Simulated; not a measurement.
# HfS2 under changes of volume

One of the cells (23.157 Å³/atom); the others are scaled copies at fixed shape and fractional positions:

```xyz
3
Lattice="3.6397 0.0000 0.0000 -1.8198 3.1520 0.0000 0.0000 0.0000 6.0556" Properties=species:S:1:pos:R:3 pbc="T T T"
Hf    0.0000    0.0000    0.0000
S     0.0000    2.1014    1.4294
S     1.8198    1.0507    4.6262
```

The cell is a database's computed one.

```yaml
Program: an electronic-structure code
Functional: r2SCAN
Potentials_or_basis: all-electron LAPW, scalar-relativistic
Cutoff: 234 eV (chosen from the basis error)
Basis_error_allowed: 0.002 eV/atom
k_mesh: 8 × 8 × 5
Occupations: fermi-dirac, width 0.05 eV
Spin: no spin polarisation
```

```csv
volume (Å³/atom),energy over the lowest point (meV/atom),pressure (GPa),gap on the mesh (eV),largest force (eV/Å)
21.768,35.35,7.8,1.44,0.923
22.231,16.69,5.2,1.47,0.620
22.694,5.12,2.9,1.50,0.338
23.157,0.00,0.7,1.52,0.075
23.620,0.70,-1.2,1.54,0.170
24.084,6.69,-2.9,1.56,0.398
24.547,?,?,?,?
```

Q: What does the run at 24.547 Å³/atom give?

A: Energy over the lowest point 17.47 meV/atom; pressure -4.5 GPa; gap on the mesh 1.58 eV; largest force 0.610 eV/Å.

Worked out: A Birch-Murnaghan fit of order 3 (a polynomial in V^(-2/3)) to the other rows has its minimum at 23.33 Å³/atom with B0 = V·E''(V) = 98 GPa and B' = 4.0 at fixed shape and positions, which overstates the stiffness. It gives 17.46 meV/atom at 24.547 Å³/atom, against the run's 17.47, and -dE/dV = -4.5 GPa, against -4.5. A straight line through the other rows of the gap, of slope 1.17 eV per unit of ln V, extrapolates to 1.59 eV, against the run's 1.58.

Energies are extrapolated to zero smearing.

Caveats: spin-orbit coupling is left out, which moves the levels of the heavy elements; an odd mesh through Γ misses points on the zone boundary, where band edges often lie.

Run times: 7 timed runs behind this (r2SCAN single point; inputs of 3 atoms) needed 4.6 to 5.2 s of wall time each (median 4.9 s), on 2 threads of AMD EPYC 9R45 (Zen 5). Launch command: `dft run input.yaml --threads 2 --pin off --max-ram 6144MiB --backend cpu --events-out ev --progress --plain --runs-dir out`. The hosts were shared, so the times are rough. The program was a development build.
